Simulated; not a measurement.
Crystal: Bi2Pd (Urvantsevite).

```
Bi Pd
1.0
    -1.68100    1.68100    6.49150
     1.68100   -1.68100    6.49150
     1.68100    1.68100   -6.49150
Bi Pd
2 1
Cartesian
  0.0000 0.0000 8.2702
  0.0000 0.0000 4.7128
  0.0000 0.0000 0.0000
```

Base run:

| Quantity | Value |
| --- | --- |
| Program | unnamed code |
| Functional | r2SCAN |
| Potentials or basis | built-in PAW |
| Cutoff | 500 eV |
| Density cutoff | 2000 eV |
| k mesh | 11 × 11 × 11 |
| Occupations | fermi-dirac, width 0.05 eV |
| Spin | no spin polarisation |

Its results: band gap on the k mesh none (metal or under the smearing width); pressure 1.3 GPa; largest force 0.132 eV/Å.

**Question.** The run is repeated on the same cell with these changes: functional from r2SCAN to LDA; cutoff from 500 eV to 420 eV; density cutoff from 2000 eV to 1680 eV. What comes out?

**Answer.** Band gap on the k mesh none (metal or under the smearing width); pressure -3.6 GPa; largest force 0.283 eV/Å.

Caveats: spin-orbit coupling is left out, which moves the levels of the heavy elements; the PAW data sets come from PBE, with cores solved anew for the run's functional, which leaves a small shift of forces and pressure.

Not every run made on this cell is shown here.

Wall time of the runs with 3 atoms in the input: LDA band structure, 7.7 s on 2 threads of Intel Xeon Platinum 8375C (Ice Lake); r2SCAN band structure, 15 s on 2 threads of Intel Xeon Platinum 8488C (Sapphire Rapids). The times give a sense of scale, and aren't a controlled comparison. The hosts were shared, so the times are rough. The program was a development build.
